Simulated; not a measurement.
Computed with DFT PBE, scalar-relativistic, plane waves, PAW. Settings: cutoff 420 eV, Γ-centred meshes spaced at most about 0.3 Å⁻¹ (2π included), Gaussian smearing. No spin polarisation.

These are static total energies at zero pressure.

**Question.** Which of these relaxed structures of Si3N4 is the lowest in energy?
A.

Space group P6_3/m (No. 176). a = 7.664 Å, b = 7.664 Å, c = 2.927 Å, α = 90.00°, β = 90.00°, γ = 120.00°
| atom | site | symmetry | x | y | z |
| --- | --- | --- | --- | --- | --- |
| Si | 6h | m.. | 0.7689 | 0.1750 | 0.2500 |
| N | 6h | m.. | 0.0308 | 0.3300 | 0.2500 |
| N | 2d | -6.. | 0.6667 | 0.3333 | 0.2500 |

B.

Space group R3:H (No. 146). a = 9.379 Å, b = 9.379 Å, c = 2.875 Å, α = 90.00°, β = 90.00°, γ = 120.00°
```json
{"atom": "Si", "site": "9b", "symmetry": "1", "x": "0.0386", "y": "0.8367", "z": "0.0573"}
{"atom": "N", "site": "9b", "symmetry": "1", "x": "0.1399", "y": "0.8251", "z": "0.5756"}
{"atom": "N", "site": "3a", "symmetry": "3.", "x": "0.0000", "y": "0.0000", "z": "0.0988"}
```

**Answer.** A. The other, B, lies 0.38 eV/atom higher. Counting N atoms around Si (those within 1.25 times the shortest such distance or 1.15 times the sum of covalent radii): A has Si 4; B has Si 4. Origin: A, reached from a measured cell (COD); B, invented, then shaken at random and relaxed again.

Cells relaxed within their symmetry can be saddle points. Some candidate types were left out of the draw beforehand, so a known form may be missing.
